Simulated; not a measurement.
# Si: from supercell energies to defect levels (P on the Si site)

All numbers below come from DFT PBE, scalar-relativistic, plane waves, PAW. Run with 420 eV cutoff, 2×2×2 k-mesh, shifted by half a step, Gaussian smearing of 0.01 eV, collinear spin in charge 0 alone.

Host crystal, relaxed:

```xyz
2
Lattice="0.0000 2.7350 2.7350 2.7350 0.0000 2.7350 2.7350 2.7350 0.0000" Properties=species:S:1:pos:R:3 pbc="T T T"
Si    4.1026    4.1026    4.1026
Si    2.7350    2.7350    2.7350
```

The P on the Si site was set at (0.750, 0.750, 0.750) of the host cell, in a supercell of 32 sites (655 Å³), relaxed at fixed cell in each charge q, from a start with the atoms near it displaced at random. The host's Kohn–Sham gap is 0.61 eV and its static dielectric constant 13.0 (mean). For each charge: the supercell's free energy over the neutral one with q electrons exchanged at the valence band top, F(q) − F(0) + qE_v; the image-charge term; and the term that aligns the potential far from the defect with the host's.

| q | F(q) − F(0) + qE_v (eV) | image charge (eV) | alignment (eV) |
| --- | --- | --- | --- |
| +1 | -0.608 | 0.184 | -0.017 |
| 0 | 0.000 | 0.000 | 0.000 |

Q: Add the terms and find the levels between neighbouring charges, ε(q/q′) = [A(q′) − A(q)]/(q − q′), with and without the two corrections.

A: A(q): -0.440 eV for +1, 0.000 eV for 0.
```csv
level,corrected (eV over E_v),uncorrected (eV)
(+1/0),0.44,0.61
```

As a check, a point charge in a simple cubic cell of this volume has q²αe²/(2εL) = 0.181 q² eV (e² = 14.40 eV Å, α = 2.837, L = 8.68 Å); the shape of the real cell can change it somewhat. The term grows as q², so it pushes donor levels down and acceptor levels up. The program doubts the alignment for q = +1, so levels beside it are uncertain by about that term.

Q: Which of these charges is lowest with the Fermi level at the valence band top, at mid-gap and at the conduction band bottom?

A: The line A(q) + qE_F that lies lowest gives the charge: +1 at E_F = 0.00 eV, +1 at E_F = 0.30 eV, 0 at E_F = 0.61 eV. In charge 0 the cell has partly filled levels, from a carrier spread over the host's bands, a defect level that the small cell broadens into a band, or a degenerate defect level, so the levels beside it are doubtful. Charges beyond those computed could lie lower near the band edges.

Q: The neutral defect forms at 0.10 eV with atoms taken from and returned to the elements. What are the formation energies at those three Fermi levels, and what share of sites would hold the defect at 1200 K with E_F at mid-gap, if the host still stood at that temperature?

A: E_f = E_f(0) + A(q) + qE_F = -0.34, -0.03, 0.10 eV. With E_f this low the dilute formula fails: the defect would form in large numbers and pin the Fermi level, or these chemical potentials lie outside the host's range of stability. Both elements stand at their elemental potentials, a limit that the host or competing compounds often put out of reach. The small cell and the narrow Kohn–Sham gap leave errors of tenths of an eV or more.

Cost: 3 runs of about 13 core-minutes in all, on Intel Xeon Processor @ 2.10GHz (Emerald Rapids) (shared hosts).